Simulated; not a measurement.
In under changes of volume

One of the cells (26.540 Å³/atom); the others are scaled copies at fixed shape and fractional positions:

```
In
1.0
     3.33548    0.00000    0.00000
    -1.66774    2.88861    0.00000
     0.00000    0.00000    5.50914
In
2
Direct
  0.66667 0.33333 0.75000
  0.33333 0.66667 0.25000
```

This isn't the form of In at room conditions, which is tetragonal.

| Item | Value |
| --- | --- |
| Program | unnamed code |
| Functional | r2SCAN |
| Potentials or basis | all-electron LAPW, scalar-relativistic |
| Cutoff | 168 eV (chosen from the basis error) |
| Basis error allowed | 0.001 eV/atom |
| k mesh | 9 × 9 × 5 |
| Occupations | fermi-dirac, width 0.05 eV |
| Spin | no spin polarisation |

| volume (Å³/atom) | energy over the lowest point (meV/atom) | pressure (GPa) |
| --- | --- | --- |
| 24.948 | 10.76 | 2.7 |
| 25.478 | 3.87 | 1.6 |
| 26.009 | 0.40 | 0.6 |
| 26.540 | 0.00 | -0.2 |
| 27.071 | ? | ? |
| 27.602 | 6.93 | -1.6 |
| 28.133 | 13.53 | -2.2 |

What does the run at 27.071 Å³/atom give?

Energy over the lowest point 2.29 meV/atom; pressure -1.0 GPa.

Worked out: A Birch-Murnaghan fit of order 3 (a polynomial in V^(-2/3)) to the other rows has its minimum at 26.34 Å³/atom with B0 = V·E''(V) = 42 GPa and B' = 5.7 at fixed shape and positions, which overstates the stiffness. It gives 2.30 meV/atom at 27.071 Å³/atom, against the run's 2.29, and -dE/dV = -1.1 GPa, against -1.0.

Energies are extrapolated to zero smearing.

Time and hardware: 7 timed runs behind this (r2SCAN single point; inputs of 2 atoms) took 9.2 to 9.7 s of wall time each (median 9.5 s), on one thread of Arm Neoverse V2. Launch command: `dft run input.yaml --threads 1 --pin off --max-ram 3072MiB --backend cpu --events-out ev --progress --plain --runs-dir out`. The hosts were shared, so the times are rough. The program was a development build.
